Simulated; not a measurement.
Write a Python script for the program, Python API that makes a scan of the Hubbard U of CaTiO3, space group Cmmm. Use (first run): PBEsol, PAW, the default cutoff (420 eV here), 6×6×6 k-points, fixed occupations.

```yaml
crystal:
  lattice:
    - [2.65100, -2.68300, 0.00000]
    - [2.65100, 2.68300, 0.00000]
    - [0.00000, 0.00000, 3.77700]
  atoms:
    - { symbol: Ca, position: [0.50000, 0.50000, 0.00000] }
    - { symbol: Ti, position: [0.00000, 0.00000, 0.50000] }
    - { symbol: O, position: [0.00000, 0.00000, 0.00000] }
    - { symbol: O, position: [0.00000, 0.50000, 0.50000] }
    - { symbol: O, position: [0.50000, 0.00000, 0.50000] }
```

`catio3_plus_u.py`
```python
"""DFT+U scan for CaTiO3."""

import warnings

import dft as az
import numpy as np


def count_gap(report):
    # lowest empty less highest filled band, counting bands; zero where they overlap
    return max(report.get("gap_by_band_count_ev") or 0.0, 0.0)


def main() -> None:
    warnings.simplefilter("ignore", az.DeckWarning)

    cell = (
        az.Lattice.of((2.651, -2.683, 0.0), (2.651, 2.683, 0.0), (0.0, 0.0, 3.777))
        .atom("Ca", (0.5, 0.5, 0.0))
        .atom("Ti", (0.0, 0.0, 0.5))
        .atom("O", (0.0, 0.0, 0.0))
        .atom("O", (0.0, 0.5, 0.5))
        .atom("O", (0.5, 0.0, 0.5))
    )

    calc = cell.calculation()
    calc = calc.functional("pbesol").kpoints(6, 6, 6)
    calc = calc.occupations("Fixed").band_table()
    rows = []
    for u in [0.0, 2.0, 4.0, 6.0]:
        rep = calc.hubbard("Ti", "d", u_eff=u).run(threads=1, backend="cpu").report
        shell = rep["hubbard"]["n_scf"]
        rows.append((u, count_gap(rep), sum(shell) / len(shell), rep["n_iterations"]))
    for row in rows:
        print("; ".join(f"{name} = {round(v, 4) if isinstance(v, float) else v}" for name, v in zip(["U_eff eV", "gap by band count eV", "Ti d occupation (projector)", "iterations"], row)))
    print("eigenvalues of the first occupation matrix at the last U, by spin:")
    for channel in rep["hubbard"]["n_eig"][0]:
        print("  ", " ".join(f"{n:.3f}" for n in channel))


if __name__ == "__main__":
    main()
```

```console
$ python catio3_plus_u.py
U_eff eV = 0.0; gap by band count eV = 1.9405; Ti d occupation (projector) = 2.4583; iterations = 9
U_eff eV = 2.0; gap by band count eV = 2.1819; Ti d occupation (projector) = 2.3787; iterations = 9
U_eff eV = 4.0; gap by band count eV = 2.4593; Ti d occupation (projector) = 2.2949; iterations = 9
U_eff eV = 6.0; gap by band count eV = 2.7794; Ti d occupation (projector) = 2.2071; iterations = 8
eigenvalues of the first occupation matrix at the last U, by spin:
   0.165 0.165 0.165 0.304 0.305
```

From U = 0 to 6 eV the gap on the mesh goes from 1.94 eV to 2.78 eV.

Reading the output:
- No spin polarisation was allowed.
- Semilocal gaps usually lie well under measured ones.
- The Fermi level of a run with fixed occupations marks the highest occupied state on its mesh, not mid-gap.
- The starting cell is as deposited in a crystallographic database; the results hold for this polymorph, which needn't be the stable one.
- Levels are Kohn-Sham eigenvalues on this mesh.
- Shell occupations and the effect of U depend on the projectors; a run with no .spin step is spin-unpolarised, and each U may end in a state that isn't the lowest.
- Finished in 17 s on 1 thread of AMD EPYC 7B13 (Zen 3), on a shared host, peak memory 0.47 GiB.
